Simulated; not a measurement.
Field gradients at the nuclei in WO3

The cell is a refined structure from the COD, its atoms then relaxed with PBE in this cell.

Space group P6/mmm (No. 191); a = 7.2980, c = 3.8990 Å, γ = 120.00°.

```csv
site,Wyckoff,site symmetry,x,y,z
W,3f,mmm,0.5000,0.0000,0.0000
O4,3g,mmm,0.5000,0.0000,0.5000
O7,6l,mm2,0.2116,0.4231,0.0000
```

One atom of each set is listed.

The numbers come from a DFT calculation (r2SCAN, plane waves and PAW, scalar-relativistic, 500 eV cutoff, Γ-centred 5×5×8 k-points, Fermi–Dirac smearing 0.02 eV).

C_Q = eQV_zz/h, which is 24.18 MHz for Q = 1 b and V_zz = 10²¹ V/m²; η = (V_xx − V_yy)/V_zz.

¹⁷O: I = 5/2, Q = -25.58 mb. Q values from Pyykkö, Mol. Phys. 116, 1328 (2018).

```tsv
site	atoms	first shell	V_zz (10²¹ V/m²)	η	C_Q (MHz)
W	3	6 O at 1.89–1.95 Å	19.09	0.49	–
O4	3	2 W at 1.95 Å, angle 180°	4.76	0.03	-2.95
O7	6	2 W at 1.89 Å, angle 150°	2.28	0.13	-1.41
```

At O4 V_zz points along the line of its two bonds (within 1°). At O7 V_zz runs parallel to the line that joins its two neighbours (within 1°).

W has no stable isotope with a ground-state quadrupole moment in the table, so no C_Q is given.

At this cell the r2SCAN pressure is -2.2 GPa (principal stresses up to 14 GPa in size), so it isn't the equilibrium cell of r2SCAN. The entry's cell may itself be off. Without spin–orbit coupling the gradients at and beside W can be off by some per cent, at some sites by more.

Timing: the run behind this (12 atoms in its input) took 9.7 s on 4 threads of Arm Neoverse V2, with a peak memory of 1.1 GiB. The command was `dft run input.yaml --threads 4 --pin off --max-ram 8192MiB --backend cpu --events-out ev --progress --plain --runs-dir out`. The host was shared, and the program was a development build.
